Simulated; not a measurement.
# SnS (F-43m): notebook

The runs below take SnS through relaxation of cell and atoms, with HSE03, HSEsol, HF.

Program: an electronic-structure code. These are calculated values, not measurements. Logs are shortened: lines on timing, memory, paths and dates and some standing lists are left out, and cuts for length are marked.

### Step 1. The crystal as given

It takes space group F-43m (No. 216, cubic). Conventional cell: a = 6.530 Å, b = 6.530 Å, c = 6.530 Å, α = 90.00°, β = 90.00°, γ = 90.00°. Sn (site symmetry -43m) has 4 S at 2.83 Å as nearest neighbours. S (site symmetry -43m) has 4 Sn at 2.83 Å as nearest neighbours.

Measurements of this composition are mostly on another form, of space group No. 62.

### Step 2. Relaxation of cell and atoms, HSE03

Contents of input:

```
crystal:
  lattice:
    - [0.0, 3.265142, 3.265142]
    - [3.265142, 0.0, 3.265142]
    - [3.265142, 3.265142, 0.0]
  atoms:
    - { symbol: Sn, position: [0.0, 0.0, 0.0] }
    - { symbol: S, position: [0.25, 0.25, 0.25] }
hamiltonian:
  xc: { exchange: pbe, correlation: pbe, exx: { coeff: 0.25, omega: 0.3 } }
  pseudopotentials: { kind: paw }
kpoints:
  mp_grid: { grid: [4, 4, 4] }
scf:
  occupations: { method: fermi_dirac, width: 0.05 }
output:
  forces: true
  stress: true
  eigenvalues: true
relax:
  f_tol: 0.01
  max_steps: 40
  cell: { stress_tol: 0.05 }
```

Potentials or basis: built-in PAW.

Output:

```text
GPUs: using 1 of 1 available (devices: 1).
Engine: dft, x86_64-unknown-linux-gnu
Pseudopotentials: kind: paw
Pseudopotential: Sn, paw, valence charge 14, recommended cutoff 420 eV (normal), Sn.paw
Pseudopotential: S, paw, valence charge 6, recommended cutoff 420 eV (normal), S.paw
Functional definition: unnamed
  parameter a_1 = 0.25
  parameter omega_1 = 0.3/angstrom
  exchange = pbe_x + (-a_1)*pbe_x_sr(omega_1) + a_1*exact_x_sr(omega_1)
  correlation = pbe_c
device memory: the entry about to start is reckoned to put 0.7 GiB on a device that reports 71.3 GiB free (of which the cap on the GPU budget leaves the run 18.0 GiB)
GPU FFT provider: cuFFT
GPU libraries: cuBLAS 13.8.2, cuFFT 12.4.0, cuSOLVER 12.3.4
Crystal: 2 atoms, lattice volume = 69.620 Å³
Basis set: ecut = 420 eV, 1363 PW (Γ), exchange–correlation on 64×64×64 points (8 copies of the dense FFT grid, shifted against one another)
Bands: 14, of which v1, the nominal top of the filled ones, is band 10 counted from 1 (9 counted from 0)
Symmetry: 24 space group operations
Space group: F-43m (ITA 216), of the structure as read, at distance tolerance 4.1e-5 Å
k-points: 8 of 64 (time reversal used)
Non-local potential: Sn, projectors of the file, l = 0: 2, l = 1: 2, l = 2: 2, l = 3: 2
Non-local potential: S, projectors of the file, l = 0: 2, l = 1: 2, l = 2: 2
PAW form: soft (Blöchl's): semilocal exchange-correlation on the pseudo side does not see the compensation charge
PAW frozen core: Sn, regenerated for the run's functional, and the local potential with it (the file was generated under x = pbe(κ = 0.804, μ = 0.2195149727645171), c = pbe(β = 0.06672455060314922))
PAW frozen core: S, regenerated for the run's functional, and the local potential with it (the file was generated under x = pbe(κ = 0.804, μ = 0.2195149727645171), c = pbe(β = 0.06672455060314922))
PAW one-centre angular grid: Sn, 590 points (default); XC on 64 Gauss nodes
PAW one-centre angular grid: S, 110 points (default); XC on 64 Gauss nodes
Initial density: superposition of atomic densities (neutral atoms: chi_scale 0, normalization atom), corrected by the library's trained network
Initial wavefunctions: pseudopotential atomic-orbital guess
GPU buffer pool allocated for 32768 grid points (all kernels)
GPU transforms: local potential and band sums: pruned to the plane-wave sphere, on 30×32×32
Functional: x = pbe(κ = 0.804, μ = 0.2195149727645171), c = pbe(β = 0.06672455060314922), warm-up for x = pbe(κ = 0.804, μ = 0.2195149727645171) + 0.25 (exact − pbe) at short range (hse, ω = 0.3 Å⁻¹), c = pbe(β = 0.06672455060314922)
SCF iter   1: F=—  HF=-6926.636501 eV  |F-HF|=—  |Δ(HF+E_count)|=         —  Δρ=1.80e-3  dr2=5.78e-3  ethr=1.77e-3  ⟨swp⟩=10.5  Hψ=513  notcnv=0
preconditioner: auto → none  [insulator: Δε(μ)=0.203 eV  Ē_g=8.843 eV  σ=0.050 eV  W_gap=0.76  n_scr=14 (ndim 8)  ℏωp=14.1 eV  f_vac=0.102  D(μ)=0.54/eV (n_scr^D=0)]
SCF iter   2: F=—  HF=-6926.637606 eV  |F-HF|=—  |Δ(HF+E_count)|=   1.11e-3  Δρ=1.33e-3  dr2=2.02e-3  ethr=2.89e-5  ⟨swp⟩=5.2  Hψ=331  notcnv=0  defer=6
SCF iter   3: F=—  HF=-6926.637401 eV  |F-HF|=—  |Δ(HF+E_count)|=   2.05e-4  Δρ=4.50e-4  dr2=2.46e-4  ethr=1.01e-5  ⟨swp⟩=3.4  Hψ=224  notcnv=0  defer=1
iter 4 solved again at ethr=8.50e-8 eV; its pass at ethr=1.23e-6 eV (dr2=1.70e-5 eV) is discarded
SCF iter   4: F=—  HF=-6926.637791 eV  |F-HF|=—  |Δ(HF+E_count)|=   3.90e-4  Δρ=1.09e-4  dr2=1.66e-5  ethr=8.50e-8  ⟨swp⟩=2.6  Hψ=461  notcnv=0
SCF iter   5: F=—  HF=-6926.637810 eV  |F-HF|=—  |Δ(HF+E_count)|=   1.89e-5  Δρ=4.08e-5  dr2=1.08e-6  ethr=8.32e-8  ⟨swp⟩=3.4  Hψ=233  notcnv=0
SCF iter   6: F=—  HF=-6926.637812 eV  |F-HF|=—  |Δ(HF+E_count)|=   1.94e-6  Δρ=2.46e-5  dr2=4.75e-7  ethr=5.40e-9  ⟨swp⟩=4.2  Hψ=299  notcnv=0
SCF iter   7: F=—  HF=-6926.637812 eV  |F-HF|=—  |Δ(HF+E_count)|=   1.10e-7  Δρ=1.19e-5  dr2=1.09e-7  ethr=2.37e-9  ⟨swp⟩=2.0  Hψ=193  notcnv=0
SCF iter   8: F=—  HF=-6926.637812 eV  |F-HF|=—  |Δ(HF+E_count)|=   2.85e-8  Δρ=1.13e-6  dr2=6.79e-10  ethr=5.45e-10  ⟨swp⟩=3.6  Hψ=229  notcnv=0
SCF iter   9: F=—  HF=-6926.637812 eV  |F-HF|=—  |Δ(HF+E_count)|=  3.93e-10  Δρ=1.91e-7  dr2=2.07e-11  ethr=3.40e-12  ⟨swp⟩=4.5  Hψ=338  notcnv=0
[... 1 line left out ...]
SCF 1 converged in 10 iterations: F = -6926.637812 eV  dr2 = 1.33e-12
device memory: the entry about to start is reckoned to put 1.3 GiB on a device that reports 69.3 GiB free (of which the cap on the GPU budget leaves the run 18.0 GiB)
GPU FFT provider: cuFFT
GPU libraries: cuBLAS 13.8.2, cuFFT 12.4.0, cuSOLVER 12.3.4
Initial density: handed on by an earlier stage of this run
Initial wavefunctions: those handed on with the density
GPU buffer pool allocated for 32768 grid points (all kernels)
GPU transforms: local potential and band sums: pruned to the plane-wave sphere, on 30×32×32
Functional: x = pbe(κ = 0.804, μ = 0.2195149727645171) + 0.25 (exact − pbe) at short range (hse, ω = 0.3 Å⁻¹), c = pbe(β = 0.06672455060314922)
[... 132 lines left out ...]
[... 1 line left out ...]
SCF 10 converged in 2 iterations: F = -6931.025234 eV  dr2 = 1.73e-11
  Residual-converged pass: ⟨swp⟩=4.8  Hψ=323  notcnv=0  max |occ|·‖R‖ = 9.4e-9 eV (tolerance 1.0e-8 eV)  dr2=1.74e-11  dr2_onsite=1.94e-13  max |Δocc| = 3.2e-14
hybrid outer 3: dexx = +3.115e-11 eV, tail = 3.55e-11 eV, Δε = 7.04e-5 eV (about 1.07e-5 eV left of the loop's levels)
relax step   3: F+E_penalty+E_count = -6931.02523450 eV  Δ(F+E_penalty+E_count) = -1.821e-4 eV  max|allowed force component| = 5.644e-16 eV/Å  Δτ_max = 0.0000 Å  P = -0.003 GPa  Ω = 68.268 Å³  energy of the carried Pulay correction = +1.815e-4 eV  (13 SCF iters, accepted)
device memory: the entry about to start is reckoned to put 1.3 GiB on a device that reports 67.0 GiB free (of which the cap on the GPU budget leaves the run 18.0 GiB)
GPU FFT provider: cuFFT
GPU libraries: cuBLAS 13.8.2, cuFFT 12.4.0, cuSOLVER 12.3.4
GPU buffer pool allocated for 32768 grid points (all kernels)
GPU transforms: local potential and band sums: pruned to the plane-wave sphere, on 30×32×32
Exchange kernel: α = 0.2500, screened, ω = 0.3000 Å⁻¹, Wigner–Seitz truncation, v(0) = 502.6128 eV·Å³, q-mesh 4×4×4, nearest image of the exchange supercell L = 18.35 Å, pair-density grid 18×18×18, without the augmentation charges, whose exchange is taken in its separable form by FFT convolution over the k-point mesh (sized by the pseudopotential files, 27×27×27 at the most), smooth part of the exact exchange by density-matrix convolution in up to 1.57 GiB of GPU memory as planned if the GPU has room (build and FFT work areas not counted)
Frozen-core exchange: fock
iter 1 solved again at ethr=4.81e-10 eV; its pass at ethr=1.00e-1 eV (dr2=9.62e-8 eV) is discarded
SCF iter   1: F=—  HF=-6931.025066 eV  |F-HF|=—  |Δ(HF+E_count)|=         —  Δρ=1.72e-5  dr2=4.15e-8  ethr=4.81e-10  ⟨swp⟩=17.9  Hψ=945  notcnv=1
preconditioner: auto → none  [insulator: Δε(μ)=0.355 eV  Ē_g=10.345 eV  σ=0.050 eV  W_gap=0.94  n_scr=14 (ndim 8)  ℏωp=14.2 eV  f_vac=0.121  D(μ)=0.14/eV (n_scr^D=0)]
SCF iter   2: F=—  HF=-6931.025066 eV  |F-HF|=—  |Δ(HF+E_count)|=   3.02e-8  Δρ=7.38e-6  dr2=8.87e-9  ethr=1.89e-10  ⟨swp⟩=3.2  Hψ=244  notcnv=0
SCF iter   3: F=—  HF=-6931.025066 eV  |F-HF|=—  |Δ(HF+E_count)|=   1.79e-8  Δρ=2.21e-6  dr2=1.37e-8  ethr=2.55e-11  ⟨swp⟩=3.0  Hψ=228  notcnv=0
SCF iter   4: F=—  HF=-6931.025066 eV  |F-HF|=—  |Δ(HF+E_count)|=   3.10e-7  Δρ=3.62e-6  dr2=6.67e-9  ethr=3.09e-12  ⟨swp⟩=6.0  Hψ=474  notcnv=0  defer=25
iter 5 solved again at ethr=1.00e-12 eV; its pass at ethr=3.09e-12 eV (dr2=1.33e-11 eV) is discarded
SCF iter   5: F=-6931.025066 eV  HF=-6931.025066 eV  |F-HF|=3.64e-12  |Δ(HF+E_count)|=   4.19e-9  Δρ=1.72e-7  dr2=4.01e-11  ethr=1.00e-12  ⟨swp⟩=2.0  Hψ=641  notcnv=0
SCF 11 stopped early in 5 iterations: F = -6931.025066 eV  dr2 = 4.01e-11
hybrid outer 1: dexx = +3.182e-7 eV, tail = 1.37e-9 eV
GPU FFT provider: cuFFT
GPU libraries: cuBLAS 13.8.2, cuFFT 12.4.0, cuSOLVER 12.3.4
GPU buffer pool allocated for 32768 grid points (all kernels)
GPU transforms: local potential and band sums: pruned to the plane-wave sphere, on 30×32×32
Exchange kernel: α = 0.2500, screened, ω = 0.3000 Å⁻¹, Wigner–Seitz truncation, v(0) = 502.6128 eV·Å³, q-mesh 4×4×4, nearest image of the exchange supercell L = 18.35 Å, pair-density grid 18×18×18, without the augmentation charges, whose exchange is taken in its separable form by FFT convolution over the k-point mesh (sized by the pseudopotential files, 27×27×27 at the most), smooth part of the exact exchange by density-matrix convolution in up to 1.57 GiB of GPU memory as planned if the GPU has room (build and FFT work areas not counted)
Frozen-core exchange: fock
SCF iter   1: F=—  HF=-6931.025066 eV  |F-HF|=—  |Δ(HF+E_count)|=         —  Δρ=4.74e-7  dr2=8.96e-11  ethr=3.43e-11  ⟨swp⟩=14.5  Hψ=487  notcnv=0
SCF iter   2: F=—  HF=-6931.025066 eV  |F-HF|=—  |Δ(HF+E_count)|=  3.09e-11  Δρ=1.40e-7  dr2=2.44e-11  ethr=1.00e-12  ⟨swp⟩=2.8  Hψ=211  notcnv=0
SCF iter   3: F=-6931.025066 eV  HF=-6931.025066 eV  |F-HF|=0.00e0  |Δ(HF+E_count)|=  6.37e-12  Δρ=4.26e-8  dr2=2.00e-12  ethr=1.00e-12  ⟨swp⟩=2.0  Hψ=193  notcnv=0
SCF 12 converged in 3 iterations: F = -6931.025066 eV  dr2 = 2.00e-12
  Residual-converged pass: ⟨swp⟩=4.8  Hψ=328  notcnv=0  max |occ|·‖R‖ = 9.8e-9 eV (tolerance 1.0e-8 eV)  dr2=1.84e-12  dr2_onsite=3.07e-14  max |Δocc| = 4.0e-14
hybrid outer 2: dexx = +1.533e-11 eV, tail = 6.01e-12 eV, Δε = 2.83e-5 eV (about 2.30e-6 eV left of the loop's levels)
relax step   4: F+E_penalty+E_count = -6931.02506607 eV  Δ(F+E_penalty+E_count) = +1.684e-4 eV  max|allowed force component| = 5.829e-16 eV/Å  Δτ_max = 0.0000 Å  P = -0.004 GPa  Ω = 68.268 Å³  stress off target by 3.53e-3 GPa  SCF on the basis re-selected at this cell (its energy is not comparable with the rows above)  (8 SCF iters)
basis re-selected at this cell: Δ(F+E_penalty+E_count) = +1.684e-4 eV, ΔP = -0.000 GPa vs the last step (what re-selecting the basis moved, of the pressure what is left beyond the Pulay correction that the steps carried, after the strain that the cell walked since its last selection, with what the two solves' SCF thresholds leave and, on support functions, any second-order correction that the steps lacked; it is no measure of the basis error at this ecutwfc). This SCF's stress stands 3.53e-3 GPa from its target on what of the cell is left free (relax.cell.stress_tol is 5.00e-2 GPa) and its largest allowed force component is 5.83e-16 eV/Å (relax.f_tol is 1.00e-2 eV/Å): within both
hybrid SCF converged: 2 outer / 8 inner (+0 warm-up), last move |dexx| = 1.53e-11 eV, tail = 6.01e-12 eV
Stability not checked: this state was not tested for a lower state beside it, because the functional holds exact exchange (a hybrid, or Hartree-Fock), whose exchange loop this test does not read (fock_operator; see scf.lower_state_search)
Free energy (F): -6931.025066 eV
Frozen-core exchange: fock
Harris-Foulkes:  -6931.025066 eV  (|F-HF|=0.00e0)
Internal energy: -6931.023383 eV  (E = F + TS)
E sigma→0 (E₀):  -6931.024224 eV
Entropy (-TS):   -0.001683 eV (-0.842 meV/atom)
Fermi energy:    5.112899 eV
--- Per-component energies (eV) ---
  E_band       = -200.019860
  E_kinetic    = 289.008555
  E_local      = -1419.410987  (includes V_loc(G=0)·N_el)
  E_nonlocal   = -5.472418
  E_hartree    = 750.930623
  E_xc         = -383.111174
  E_vxc        = -148.770403  (∫ρ·V_xc dr)
  E_exx        = -43.693946  (= α·E_x^exact, valence–valence)
  E_paw        = -4789.467452  (= ΣΔE_a)
  E_vpaw       = -329.847955  (= ΣTr[D̂ρ^β])
  E_aug_tail   = 0.000001  (compensation charges beyond the density's cutoff)
  E_ewald      = -1329.954642
  E_core_change = 0.148057  (= ΣΔE_core)
  E_smearing   = -0.001683  (= −TS)
  E_closure    = -0.000000  (closes the sum)
  Σ components = -6931.025066   (vs F -6931.025066, Δ=9.09e-13)
--- Forces (eV/Å), atoms counted from 1 ---
  atom   1  Sn    -0.00000000     0.00000000     0.00000000
  atom   2  S      0.00000000    -0.00000000    -0.00000000
  max |Σ_I F_I| component: 3.89e-16 eV/Å
--- Stress (GPa, compression-positive) ---
       -0.003531      -0.000000      -0.000000
       -0.000000      -0.003531       0.000000
       -0.000000       0.000000      -0.003531
  P = ⅓ Tr σ = -0.0035 GPa (-0.035 kbar)
--- Band table (eV; the first three rows and the last of 8) ---
  k-point 0: bands = ["-18.8936", "-18.8936", "-18.8936", "-18.8735", "-18.8735", "-9.6311", "-0.3756", "2.0799", "2.0799", "2.0799", "7.0637", "7.0637", "7.0637", "10.7428"]
  k-point 1: bands = ["-18.8955", "-18.8911", "-18.8911", "-18.8732", "-18.8732", "-9.3533", "-1.8167", "1.8006", "1.8006", "2.7307", "7.2550", "7.5417", "7.5417", "12.1476"]
  k-point 2: bands = ["-18.8975", "-18.8892", "-18.8892", "-18.8724", "-18.8724", "-9.0225", "-2.8794", "1.5656", "1.5656", "2.7208", "7.7954", "7.7954", "8.5496", "12.1804"]
  k-point 7: bands = ["-18.9006", "-18.8875", "-18.8832", "-18.8750", "-18.8717", "-8.7973", "-3.1204", "0.5102", "0.6236", "4.9174", "7.2953", "7.3269", "9.7114", "10.7274"]
--- Relaxed structure (3 steps of the walk, 3 accepted, 1 SCFs on fresh bases) ---
  F+E_penalty+E_count = -6931.02506607 eV   max|allowed force component| = 5.829e-16 eV/Å   (the final SCF, on the basis selected at the relaxed cell)
  cell:  # Å, volume = 68.2676 Å³
    - [-2.1400562538161482e-33, 3.2438560889464223, 3.2438560889464223]
    - [3.2438560889464223, -1.1260772192699254e-32, 3.2438560889464223]
    - [3.2438560889464223, 3.2438560889464223, -1.4980393776713037e-32]
  atoms:
    - { symbol: Sn, position: [6.231473973150628e-33, -5.801378155638752e-33, -6.467412250185714e-33] }
    - { symbol: S, position: [0.25, 0.25, 0.25] }
```

Run time: 60 s. Hardware: 1 × NVIDIA H100 80GB HBM3 with 2 threads of AMD EPYC 7R13 (Zen 3), shared host; peak memory 1.7 GiB.

What came out:

* Free energy: -6931.0251 eV
* Relaxed volume: 34.13 Å³/atom
* Relaxed cell: a = 4.588 Å, b = 4.588 Å, c = 4.588 Å, α = 60.00°, β = 60.00°, γ = 60.00°
* Space group after relaxing (to 0.05 Å): F-43m (No. 216)
* Energy gained by relaxing: 1.5 meV/atom
* Ionic steps: 4
* Pressure after relaxing: 0.0 GPa
* Band gap on the k mesh: 0.36 eV, indirect (least direct gap 1.00 eV)

Step by step:
```csv
step,energy change (eV),largest force (eV/Å),volume (Å³)
1,0.0000,0.0000,69.62
2,-0.0030,0.0000,67.89
3,-0.0032,0.0000,68.27
4,-0.0030,0.0000,68.27
```

Final structure:
```
Sn S
1.0
     0.00000    3.24386    3.24386
     3.24386    0.00000    3.24386
     3.24386    3.24386    0.00000
Sn S
1 1
Cartesian
  0.0000 0.0000 0.0000
  1.6219 1.6219 1.6219
```

Levels at points of the mesh, in eV from the valence-band top:
```csv
k point,band 8,band 9,band 10,band 11,band 12,band 13
"(0.00, 0.00, 0.00)",-2.84,-2.84,-2.84,2.15,2.15,2.15
"(0.00, 0.00, -0.50)",-3.35,-3.35,-2.20,2.88,2.88,3.63
"(0.00, -0.50, -0.50)",-4.08,-4.08,-0.64,0.36,5.11,5.11
```

Caveat: the plane-wave basis is chosen anew once the cell has moved, so the energies of steps on either side of that aren't comparable; spin-orbit coupling is left out, which moves the levels of the heavy elements; the PAW data sets come from PBE, with cores solved anew for the run's functional, which leaves a small shift of forces and pressure.

### Step 3. Relaxation of cell and atoms, HSEsol

input: that of step 2 with these lines changed.

```diff
@@ -9,3 +9,6 @@
 hamiltonian:
-  xc: { exchange: pbe, correlation: pbe, exx: { coeff: 0.25, omega: 0.3 } }
+  xc:
+    exchange: hjs_pbesol
+    correlation: pbesol
+    exx: { coeff: 0.25, omega: 0.207 }
   pseudopotentials: { kind: paw }
```

Potentials or basis: built-in PAW.

Run time: 60 s. Hardware: 1 × NVIDIA H100 80GB HBM3 with 2 threads of AMD EPYC 7R13 (Zen 3), shared host; peak memory 1.6 GiB.

Results (log left out):

| Quantity | Value |
| --- | --- |
| Free energy | -6864.6023 eV |
| Relaxed volume | 32.92 Å³/atom |
| Relaxed cell | a = 4.532 Å, b = 4.532 Å, c = 4.532 Å, α = 60.00°, β = 60.00°, γ = 60.00° |
| Space group after relaxing (to 0.05 Å) | F-43m (No. 216) |
| Energy gained by relaxing | 11.6 meV/atom |
| Ionic steps | 4 |
| Pressure after relaxing | 0.0 GPa |
| Band gap on the k mesh | 0.24 eV, indirect (least direct gap 0.98 eV) |

Step by step:
```
step  energy change (eV)  largest force (eV/Å)  volume (Å³)
   1              0.0000                0.0000        69.62
   2             -0.0223                0.0000        64.91
   3             -0.0237                0.0000        65.84
   4             -0.0232                0.0000        65.84
```

Final structure:
```xyz
2
Lattice="0.0000 3.2049 3.2049 3.2049 0.0000 3.2049 3.2049 3.2049 0.0000" Properties=species:S:1:pos:R:3 pbc="T T T"
Sn    0.0000    0.0000    0.0000
S     1.6025    1.6025    1.6025
```

Levels at points of the mesh, in eV from the valence-band top:
| k point | band 7 | band 8 | band 9 | band 10 | band 11 | band 12 | band 13 | band 14 |
| --- | --- | --- | --- | --- | --- | --- | --- | --- |
| (0.00, 0.00, 0.00) | -5.39 | -3.07 | -3.07 | -3.07 | 2.18 | 2.18 | 2.18 | 5.83 |
| (0.00, 0.00, -0.50) | -8.18 | -3.63 | -3.63 | -2.36 | 2.93 | 2.93 | 3.77 | 7.24 |
| (0.00, -0.50, -0.50) | -8.47 | -4.42 | -4.42 | -0.74 | 0.24 | 5.36 | 5.36 | 5.98 |

Caveat: the plane-wave basis is chosen anew once the cell has moved, so the energies of steps on either side of that aren't comparable; spin-orbit coupling is left out, which moves the levels of the heavy elements; the PAW data sets come from PBE, with cores solved anew for the run's functional, which leaves a small shift of forces and pressure. A k mesh can miss the band edges.

### Step 4. Relaxation of cell and atoms, HF

input: that of step 3 with these lines changed.

```diff
@@ -9,6 +9,3 @@
 hamiltonian:
-  xc:
-    exchange: hjs_pbesol
-    correlation: pbesol
-    exx: { coeff: 0.25, omega: 0.207 }
+  xc: hf
   pseudopotentials: { kind: paw }
@@ -22,2 +19,6 @@
   eigenvalues: true
+  write_density: true
+  write_potential: true
+  elf: true
+  volumetric_format: npy
 relax:
```

Run time: 76 s. Hardware: 1 × NVIDIA H100 80GB HBM3 with 2 threads of AMD EPYC 7R13 (Zen 3), shared host; peak memory 1.8 GiB.

It converged, with:

* Free energy: -6852.6231 eV
* Relaxed volume: 37.67 Å³/atom
* Relaxed cell: a = 4.741 Å, b = 4.741 Å, c = 4.741 Å, α = 60.00°, β = 60.00°, γ = 60.00°
* Space group after relaxing (to 0.05 Å): F-43m (No. 216)
* Energy gained by relaxing: 27.5 meV/atom
* Ionic steps: 5
* Pressure after relaxing: 0.0 GPa
* Band gap on the k mesh: 5.11 eV, indirect (least direct gap 5.80 eV)

The path:
```
step  energy change (eV)  largest force (eV/Å)  volume (Å³)
   1              0.0000                0.0000        69.62
   2             -0.0406                0.0000        78.11
   3             -0.0522                0.0000        75.63
   4             -0.0525                0.0000        75.35
   5             -0.0550                0.0000        75.35
```

Final structure:
```
CELL_PARAMETERS angstrom
0.00000 3.35230 3.35230
3.35230 0.00000 3.35230
3.35230 3.35230 0.00000
ATOMIC_POSITIONS crystal
Sn 0.00000 0.00000 0.00000
S 0.25000 0.25000 0.25000
```

Levels at points of the mesh, in eV from the valence-band top:
| k point | band 7 | band 8 | band 9 | band 10 | band 11 | band 12 | band 13 | band 14 |
| --- | --- | --- | --- | --- | --- | --- | --- | --- |
| (0.00, 0.00, 0.00) | -6.54 | -3.50 | -3.50 | -3.50 | 7.24 | 7.24 | 7.24 | 10.44 |
| (0.00, 0.00, -0.50) | -9.49 | -4.07 | -4.07 | -2.37 | 8.00 | 8.00 | 8.50 | 12.06 |
| (0.00, -0.50, -0.50) | -9.83 | -4.87 | -4.87 | -0.70 | 5.11 | 10.43 | 10.43 | 11.05 |

Caveat: the plane-wave basis is chosen anew once the cell has moved, so the energies of steps on either side of that aren't comparable; spin-orbit coupling is left out, which moves the levels of the heavy elements; the PAW data sets come from PBE, with cores solved anew for the run's functional, which leaves a small shift of forces and pressure. A k mesh can miss the band edges.

### Step 5. The runs side by side

| level | gap on the mesh (eV) | pressure (GPa) | relaxed volume (Å³/atom) |
| --- | --- | --- | --- |
| HSE03 | 0.36 | 0.0 | 34.13 |
| HSEsol | 0.24 | 0.0 | 32.92 |
| HF | 5.11 | 0.0 | 37.67 |

Alike in all rows: task relaxation of cell and atoms; potentials or basis built-in PAW; no spin polarisation; cell relaxed; k mesh 4 × 4 × 4; cutoff (eV) 420; smearing fermi-dirac 0.05 eV.

Caveats: the plane-wave basis is chosen anew once the cell has moved, so the energies of steps on either side of that aren't comparable; spin-orbit coupling is left out, which moves the levels of the heavy elements; the PAW data sets come from PBE, with cores solved anew for the run's functional, which leaves a small shift of forces and pressure.

Absolute energies hang on the potentials; compare differences alone.
